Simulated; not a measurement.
How much do the gradients of Sr₄Cl₆O depend on the method?

Cell: a computed structure from the Materials Project (it need not be an observed phase).

```cif
data_Sr4Cl6O
_symmetry_space_group_name_H-M 'P6_3mc'
_symmetry_Int_Tables_number 186
_cell_length_a 9.5017
_cell_length_b 9.5017
_cell_length_c 7.2381
_cell_angle_alpha 90.000
_cell_angle_beta 90.000
_cell_angle_gamma 120.000
loop_
_atom_site_label
_atom_site_type_symbol
_atom_site_symmetry_multiplicity
_atom_site_Wyckoff_symbol
_atom_site_fract_x
_atom_site_fract_y
_atom_site_fract_z
Sr1 Sr 6 c 0.3934 0.1967 0.3951
Sr7 Sr 2 b 0.6667 0.3333 0.8262
Cl9 Cl 6 c 0.7181 0.8591 0.2858
Cl13 Cl 6 c 0.4663 0.9326 0.6075
O O 2 b 0.3333 0.6667 0.9998
```

One atom of each set is listed.

First run. All values are calculated (DFT, PBE, plane waves and PAW, scalar-relativistic, 420 eV cutoff, Γ-centred 3×3×3 k-points, Fermi–Dirac smearing 0.02 eV), not measured.

| site | V_zz (10²¹ V/m²) | η |
| --- | --- | --- |
| Sr1 | -8.74 | 0.07 |
| Sr7 | -10.97 | 0.00 |
| Cl9 | -1.40 | 0.13 |
| Cl13 | 1.82 | 0.10 |
| O | 0.42 | 0.00 |

Second run. The same atoms and settings, except that the functional is r2SCAN and the cutoff is 500 eV.

**Question.** What does the second run give?

**Answer.** 

```json
{"site": "Sr1", "V_zz": "-9.01", "η": "0.08", "change of V_zz": "-0.27"}
{"site": "Sr7", "V_zz": "-11.31", "η": "0.00", "change of V_zz": "-0.34"}
{"site": "Cl9", "V_zz": "-1.06", "η": "0.49", "change of V_zz": "+0.34"}
{"site": "Cl13", "V_zz": "1.72", "η": "0.10", "change of V_zz": "-0.10"}
{"site": "O", "V_zz": "0.48", "η": "0.00", "change of V_zz": "+0.06"}
```

The largest change of V_zz is on Cl9, from -1.40 to -1.06. In per cent, |V_zz| changes by +3 on Sr, -24 to -5 on Cl (all sites that start above 0.5). Where |V_zz| stays above 0.1, η moves most on Cl9, from 0.13 to 0.49.

Without spin–orbit coupling (the program notes it for Sr) the gradients can shift by some per cent, and by up to a factor of two, as the program warns.

Run times: of two timed runs behind this (inputs of 22 atoms), the shorter took 41 s of wall time and the longer 69 s, on one thread of AMD EPYC 9R14 (Zen 4). Launch command: `dft run input.yaml --threads 1 --pin off --max-ram 2560MiB --backend cpu --events-out ev --progress --plain --runs-dir out`. The hosts were shared, and the program was a development build.
